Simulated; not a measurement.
BaH₂ — 135Ba nuclear quadrupole resonance

Cell: a computed structure from the Materials Project (it need not be an observed phase).

Space group Pnma (No. 62); a = 6.8428, b = 4.1783, c = 7.8908 Å.

```
site  Wyckoff  site symmetry       x       y       z
  Ba       4c            .m.  0.7605  0.2500  0.3871
  H5       4c            .m.  0.5282  0.2500  0.6808
  H9       4c            .m.  0.3549  0.7500  0.9284
```

One atom of each set is listed.

All values are calculated (DFT, PBE, plane waves and PAW (field gradients read without the response of the frozen cores, which leaves them typically 4 to 6 % off), scalar-relativistic, 420 eV cutoff, Γ-centred 4×7×4 k-points, Fermi–Dirac smearing 0.02 eV), not measured.

135Ba: I = 3/2, Q = 153.0 mb (year-2017 value). Static lattice, zero field.

Q: Predict the zero-field 135Ba lines of each site.

A: For I = 3/2 there is one line, ν = (|C_Q|/2)(1 + η²/3)^½.

| site | atoms | V_zz (10²¹ V/m²) | C_Q (MHz) | η | line frequencies (MHz) |
| --- | --- | --- | --- | --- | --- |
| Ba | 4 | 4.95 | 18.3 | 0.88 | 10.3 |

Q: And for ¹³⁷Ba (I = 3/2, Q = 236.0 mb) on Ba?

A: C_Q scales with Q to 28.3 MHz, with lines at 15.8 MHz.

Without spin–orbit coupling (the program notes it for Ba) the gradients can shift by some per cent, and by up to a factor of two, as the program warns.

Hardware: 1 thread of Intel Xeon Platinum 8375C CPU @ 2.90GHz (Ice Lake) (x86_64; 16 cores open to the job, memory cap 3.0 GiB, no GPU), a shared host with a load of 0.6 a core. Wall time 16 s, CPU time 16 s, peak memory 0.6 GiB.
